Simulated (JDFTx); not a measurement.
# Nb (Im-3m) in JDFTx: a series of runs, part 2 of 2

JDFTx 1.7.0 (patched build). Earlier steps stand in the parts before.

## (5) Relaxation of cell and atoms, PBE

File Nb.in:

```
lattice \
   -3.1444097851     3.1444097851     3.1444097851 \
    3.1444097851    -3.1444097851     3.1444097851 \
    3.1444097851     3.1444097851    -3.1444097851
coords-type Cartesian
ion Nb     0.0000000000     0.0000000000     0.0000000000 1

ion-species pseudo/Nb.upf
elec-cutoff 40
elec-ex-corr gga-PBE
kpoint-folding 11 11 11
elec-smearing Fermi 0.0018374661
elec-n-bands 12
electronic-SCF nIterations 100 energyDiffThreshold 1e-09
electronic-minimize nIterations 30 energyDiffThreshold 1e-7
forces-output-coords Cartesian
lattice-minimize nIterations 40 energyDiffThreshold 1e-6

dump-name run.$VAR
dump End Ecomponents EigStats BandEigs Kpoints Forces Stress
```

Potentials or basis: SPMS-PBE-1.0 with smoothed tails.

Launch:

```sh
jdftx -c 1 -i Nb.in -o Nb.out
```

The program printed:

```text
*************** JDFTx 1.7.0 (patched build) ***************

Input parsed successfully to the following command list (including defaults):

basis kpoint-dependent
coords-type Cartesian
core-overlap-check vector
coulomb-interaction Periodic
davidson-band-ratio 1.1
dump End Forces BandEigs EigStats Ecomponents Stress Kpoints
dump-name run.$VAR
elec-cutoff 40
elec-eigen-algo Davidson
elec-ex-corr gga-PBE
elec-n-bands 12 1
elec-smearing Fermi 0.00183747
electronic-minimize  \
	dirUpdateScheme      FletcherReeves \
	linminMethod         DirUpdateRecommended \
	nIterations          30 \
	history              15 \
	knormThreshold       0 \
	maxThreshold         no \
	energyDiffThreshold  1e-07 \
	nEnergyDiff          2 \
	convergeAll          no \
	alphaTstart          1 \
	alphaTmin            1e-10 \
	updateTestStepSize   yes \
	alphaTreduceFactor   0.1 \
	alphaTincreaseFactor 3 \
	nAlphaAdjustMax      3 \
	wolfeEnergy          0.0001 \
	wolfeGradient        0.9 \
	abortOnFailedStep    no \
	fdTest               no
electronic-scf  \
	nIterations	100 \
[... 277 lines left out ...]
SCF: Cycle:  2   F: -57.635774151006430   dF: -4.812e-09   |Residual|: 2.411e-05   |deigs|: 1.308e-05
	FillingsUpdate:  mu: +0.641980837  nElectrons: 13.000000
SCF: Cycle:  3   F: -57.635774151707373   dF: -7.009e-10   |Residual|: 7.505e-06   |deigs|: 8.047e-06
	FillingsUpdate:  mu: +0.641981078  nElectrons: 13.000000
SCF: Cycle:  4   F: -57.635774151769340   dF: -6.197e-11   |Residual|: 2.553e-06   |deigs|: 3.373e-06
SCF: Converged (|Delta E|<1.000000e-09 for 2 iters).
[... 165 lines left out ...]
	FillingsUpdate:  mu: +0.647941781  nElectrons: 13.000000
SCF: Cycle:  1   F: -57.635796809417180   dF: -1.648e-09   |Residual|: 7.365e-06   |deigs|: 1.171e-05
	FillingsUpdate:  mu: +0.647941910  nElectrons: 13.000000
SCF: Cycle:  2   F: -57.635796809408582   dF: +8.598e-12   |Residual|: 8.519e-06   |deigs|: 8.623e-06
	FillingsUpdate:  mu: +0.647941060  nElectrons: 13.000000
SCF: Cycle:  3   F: -57.635796809453559   dF: -4.498e-11   |Residual|: 2.537e-06   |deigs|: 1.268e-05
	FillingsUpdate:  mu: +0.647940675  nElectrons: 13.000000
SCF: Cycle:  4   F: -57.635796809452330   dF: +1.229e-12   |Residual|: 1.526e-06   |deigs|: 8.083e-06
	FillingsUpdate:  mu: +0.647940927  nElectrons: 13.000000
SCF: Cycle:  5   F: -57.635796809455485   dF: -3.155e-12   |Residual|: 1.588e-07   |deigs|: 4.593e-06
	FillingsUpdate:  mu: +0.647940936  nElectrons: 13.000000
SCF: Cycle:  6   F: -57.635796809456103   dF: -6.182e-13   |Residual|: 9.105e-08   |deigs|: 3.433e-06
SCF: Converged (|Delta E|<1.000000e-09 for 2 iters).

Setting wave functions to eigenvectors of Hamiltonian
LatticeMinimize: 	Wolfe criterion not satisfied: alpha: 1  (E-E0)/|gdotd0|: 0.149106  gdotd/gdotd0: -0.701969 (taking cubic step)

-------- Electronic minimization -----------
Will mix electronic density at each iteration.
	FillingsUpdate:  mu: +0.647940936  nElectrons: 13.000000
	FillingsUpdate:  mu: +0.647917260  nElectrons: 13.000000
SCF: Cycle:  0   F: -57.635796809013087   dF: -7.865e-11   |Residual|: 2.340e-06   |deigs|: 2.824e-06
	FillingsUpdate:  mu: +0.647917074  nElectrons: 13.000000
SCF: Cycle:  1   F: -57.635796809834659   dF: -8.216e-10   |Residual|: 2.671e-06   |deigs|: 6.718e-06
SCF: Converged (|Delta E|<1.000000e-09 for 2 iters).
[... 25 lines left out ...]
# Energy components:
   Eewald =      -49.0737060999018411
       EH =        7.6535101150891425
     Eloc =      -31.8699322045152122
      Enl =        6.1603316935093488
      Exc =      -13.2272357512412793
 Exc_core =        4.9309353964312796
       KE =       17.7908479438551907
-------------------------------------
     Etot =      -57.6352489067733771
       TS =        0.0005479030612800
-------------------------------------
        F =      -57.6357968098346589

LatticeMinimize: Iter:   4  F: -57.635796809834659  |grad|_K:  1.486e-06  alpha:  3.488e-01  linmin: -1.000e+00
LatticeMinimize: Converged (|Delta F|<1.000000e-06 for 2 iters).

#--- Lowdin population analysis ---
# oxidation-state Nb +0.041

Dumping 'run.eigStats' ...
	eMin: -1.348379 at state 0 ( [ +0.000000 +0.000000 +0.000000 ] spin 0 )
	HOMO: +0.647380 at state 24 ( [ +0.090909 +0.181818 -0.181818 ] spin 0 )
	mu  : +0.647917
	LUMO: +0.649573 at state 6 ( [ +0.000000 +0.090909 +0.090909 ] spin 0 )
	eMax: +1.285675 at state 47 ( [ +0.272727 +0.272727 -0.272727 ] spin 0 )
	HOMO-LUMO gap: +0.002193
	Optical gap  : +0.003771 at state 6 ( [ +0.000000 +0.090909 +0.090909 ] spin 0 )
Done!
```

Hardware: 1 thread of AMD EPYC 7R43 (Zen 3), shared host.

What came out:

* Free energy: -1568.3499 eV
* Relaxed volume: 18.23 Å³/atom
* Relaxed cell: a = 2.872 Å, b = 2.872 Å, c = 2.872 Å, α = 109.47°, β = 109.47°, γ = 109.47°
* Space group after relaxing (to 0.05 Å): Im-3m (No. 229)
* Energy gained by relaxing: 1.1 meV/atom
* Ionic steps: 5
* Pressure after relaxing: 0.0 GPa
* Band gap on the k mesh: none (metal or under the smearing width)

The path:
| step | energy change (eV) | largest force (eV/Å) | pressure (GPa) | volume (Å³) |
| --- | --- | --- | --- | --- |
| 1 | 0.0000 | 0.0000 | -1.80 | 18.43 |
| 2 | -0.0005 | 0.0000 | -1.35 | 18.38 |
| 3 | -0.0011 | 0.0000 | -0.04 | 18.24 |
| 4 | -0.0011 | 0.0000 | -0.01 | 18.23 |
| 5 | -0.0011 | 0.0000 | 0.00 | 18.23 |

Final structure:
```
Nb
1.0
    -1.65802    1.65802    1.65802
     1.65802   -1.65802    1.65802
     1.65802    1.65802   -1.65802
Nb
1
Cartesian
  0.0000 0.0000 0.0000
```

## (6) Relaxation of cell and atoms, PBE

Nb.in, as its differences from that of step 5:

```diff
@@ -8,3 +8,3 @@
 ion-species pseudo/Nb.upf
-elec-cutoff 40
+elec-cutoff 41
 elec-ex-corr gga-PBE
@@ -19,2 +19,2 @@
 dump-name run.$VAR
-dump End Ecomponents EigStats BandEigs Kpoints Forces Stress
+dump End Ecomponents EigStats BandEigs Kpoints Forces Stress ElecDensity Dtot KEdensity
```

Potentials or basis: unnamed-code-NC-SR-PBE with smoothed tails.

Launch:

```sh
jdftx -c 1 -i Nb.in -o Nb.out
```

The program printed:

```text
[... set-up lines left out ...]
LCAOMinimize: Iter:   0  F: -57.2079933881792329  |grad|_K:  2.956e-04  alpha:  1.000e+00
	FillingsUpdate:  mu: +0.652229644  nElectrons: 13.000000
LCAOMinimize: Iter:   1  F: -57.2082563434546145  |grad|_K:  4.082e-06  alpha:  7.473e-01  linmin: -7.796e-03  cgtest:  5.446e-02
LCAOMinimize: Encountered beta<0, resetting CG.
	FillingsUpdate:  mu: +0.652227521  nElectrons: 13.000000
LCAOMinimize: Iter:   2  F: -57.2082564102573983  |grad|_K:  5.473e-08  alpha:  9.943e-01  linmin: -1.566e-03  cgtest:  1.565e-02
LCAOMinimize: Encountered beta<0, resetting CG.
	FillingsUpdate:  mu: +0.652227540  nElectrons: 13.000000
LCAOMinimize: Iter:   3  F: -57.2082564102701312  |grad|_K:  7.469e-09  alpha:  8.526e-01  linmin: -1.142e-01  cgtest:  9.955e-01
LCAOMinimize: Encountered beta<0, resetting CG.
LCAOMinimize: Converged (|Delta F|<1.000000e-06 for 2 iters).

--------- Lattice Minimization ---------

-------- Electronic minimization -----------
Will mix electronic density at each iteration.
	FillingsUpdate:  mu: +0.652227540  nElectrons: 13.000000
	FillingsUpdate:  mu: +0.646110470  nElectrons: 13.000000
SCF: Cycle:  0   F: -57.227649361139150   dF: -1.939e-02   |Residual|: 2.477e-02   |deigs|: 2.327e-01
	FillingsUpdate:  mu: +0.643896981  nElectrons: 13.000000
SCF: Cycle:  1   F: -57.228000983641145   dF: -3.516e-04   |Residual|: 1.239e-02   |deigs|: 7.209e-03
	FillingsUpdate:  mu: +0.642329718  nElectrons: 13.000000
SCF: Cycle:  2   F: -57.228036824049454   dF: -3.584e-05   |Residual|: 2.252e-03   |deigs|: 2.503e-03
	FillingsUpdate:  mu: +0.642533451  nElectrons: 13.000000
SCF: Cycle:  3   F: -57.228038398989739   dF: -1.575e-06   |Residual|: 3.839e-04   |deigs|: 4.632e-04
	FillingsUpdate:  mu: +0.642480839  nElectrons: 13.000000
SCF: Cycle:  4   F: -57.228038601536781   dF: -2.025e-07   |Residual|: 1.726e-04   |deigs|: 1.163e-04
	FillingsUpdate:  mu: +0.642457747  nElectrons: 13.000000
SCF: Cycle:  5   F: -57.228038626717009   dF: -2.518e-08   |Residual|: 6.950e-05   |deigs|: 6.735e-05
	FillingsUpdate:  mu: +0.642466315  nElectrons: 13.000000
[... 67 lines left out ...]
Setting wave functions to eigenvectors of Hamiltonian
LatticeMinimize: 	Wolfe criterion not satisfied: alpha: 1  (E-E0)/|gdotd0|: -0.956871  gdotd/gdotd0: 0.913492 (taking cubic step)

-------- Electronic minimization -----------
Will mix electronic density at each iteration.
	FillingsUpdate:  mu: +0.643233162  nElectrons: 13.000000
	FillingsUpdate:  mu: +0.644769302  nElectrons: 13.000000
SCF: Cycle:  0   F: -57.228061743759135   dF: -3.941e-06   |Residual|: 1.885e-04   |deigs|: 1.588e-05
	FillingsUpdate:  mu: +0.644768246  nElectrons: 13.000000
SCF: Cycle:  1   F: -57.228061766718973   dF: -2.296e-08   |Residual|: 1.062e-04   |deigs|: 1.275e-05
	FillingsUpdate:  mu: +0.644768427  nElectrons: 13.000000
SCF: Cycle:  2   F: -57.228061773781455   dF: -7.062e-09   |Residual|: 1.964e-05   |deigs|: 1.739e-05
	FillingsUpdate:  mu: +0.644769896  nElectrons: 13.000000
SCF: Cycle:  3   F: -57.228061774677784   dF: -8.963e-10   |Residual|: 5.299e-06   |deigs|: 1.345e-05
	FillingsUpdate:  mu: +0.644770556  nElectrons: 13.000000
SCF: Cycle:  4   F: -57.228061774833947   dF: -1.562e-10   |Residual|: 1.770e-06   |deigs|: 1.136e-05
SCF: Converged (|Delta E|<1.000000e-09 for 2 iters).
[... 197 lines left out ...]
# Energy components:
   Eewald =      -49.0944539407743292
       EH =        7.5069260070625097
     Eloc =      -33.8060469837154898
      Enl =        7.7637816789970184
      Exc =      -16.8989888890472564
 Exc_core =        9.1479156948152092
       KE =       18.1533268534123877
-------------------------------------
     Etot =      -57.2275395792499566
       TS =        0.0005504255041491
-------------------------------------
        F =      -57.2280900047541081

LatticeMinimize: Iter:   4  F: -57.228090004754108  |grad|_K:  8.740e-06  alpha:  1.000e+00  linmin:  1.000e+00
LatticeMinimize: Converged (|Delta F|<1.000000e-06 for 2 iters).

#--- Lowdin population analysis ---
# oxidation-state Nb +0.042

Dumping 'run.eigStats' ...
	eMin: -1.344455 at state 0 ( [ +0.000000 +0.000000 +0.000000 ] spin 0 )
	HOMO: +0.650846 at state 24 ( [ +0.090909 +0.181818 -0.181818 ] spin 0 )
	mu  : +0.651426
	LUMO: +0.653044 at state 6 ( [ +0.000000 +0.090909 +0.090909 ] spin 0 )
	eMax: +1.288616 at state 47 ( [ +0.272727 +0.272727 -0.272727 ] spin 0 )
	HOMO-LUMO gap: +0.002198
	Optical gap  : +0.003754 at state 6 ( [ +0.000000 +0.090909 +0.090909 ] spin 0 )
Done!
```

Hardware: 1 thread of AMD EPYC 7R43 (Zen 3), shared host.

What came out:

```
Free energy                            : -1557.2557 eV
Relaxed volume                         : 18.21 Å³/atom
Relaxed cell                           : a = 2.871 Å, b = 2.871 Å, c = 2.871 Å, α = 109.47°, β = 109.47°, γ = 109.47°
Space group after relaxing (to 0.05 Å) : Im-3m (No. 229)
Energy gained by relaxing              : 1.4 meV/atom
Ionic steps                            : 5
Pressure after relaxing                : 0.0 GPa
Band gap on the k mesh                 : none (metal or under the smearing width)
```

The path:
```
step  energy change (eV)  largest force (eV/Å)  pressure (GPa)  volume (Å³)
   1              0.0000                0.0000           -2.03        18.43
   2             -0.0006                0.0000           -1.51        18.37
   3             -0.0014                0.0000           -0.05        18.21
   4             -0.0014                0.0000           -0.01        18.21
   5             -0.0014                0.0000            0.01        18.21
```

Final structure:
```
Nb
1.0
    -1.65731    1.65731    1.65731
     1.65731   -1.65731    1.65731
     1.65731    1.65731   -1.65731
Nb
1
Direct
  0.00000 0.00000 0.00000
```

## (7) The reference run

An earlier run on the cell as given: functional PBEsol; potentials or basis PseudoDojo-SR-PBEsol-0.4.1-standard with smoothed tails; cutoff 1116 eV; density cutoff 4463 eV; k mesh 11 × 11 × 11; occupations fermi-dirac, width 0.05 eV; no spin polarisation.

* Pressure: -7.7 GPa
* Band gap on the k mesh: none (metal or under the smearing width)

## (8) Overview

| task | level | potentials or basis | cell | cutoff (eV) | further solve for the empty bands | gap on the mesh (eV) | pressure (GPa) | relaxed volume (Å³/atom) |
| --- | --- | --- | --- | --- | --- | --- | --- | --- |
| relaxation of cell and atoms | PBE | PseudoDojo-SR-PBE-0.5-standard with smoothed tails | relaxed | 1116 | no | none | 0.0 | 18.22 |
| relaxation of cell and atoms | PBE | PseudoDojo-SR-PBE-0.5-stringent with smoothed tails | relaxed | 1116 | no | none | 0.0 | 18.22 |
| relaxation of cell and atoms | PBE | SG15-PBE-1.2 with smoothed tails | relaxed | 1088 | no | none | 0.0 | 18.19 |
| relaxation of cell and atoms | PBE | SPMS-PBE-1.0 with smoothed tails | relaxed | 1088 | no | none | 0.0 | 18.23 |
| relaxation of cell and atoms | PBE | unnamed-code-NC-SR-PBE with smoothed tails | relaxed | 1116 | no | none | 0.0 | 18.21 |
| single point | PBEsol | PseudoDojo-SR-PBEsol-0.4.1-standard with smoothed tails | as given | 1116 | yes | none | -7.7 | - |

Alike in all rows: no spin polarisation; k mesh 11 × 11 × 11; smearing fermi-dirac 0.05 eV.

Total energies depend on the potentials used, so only differences within one code and one set of settings carry meaning.
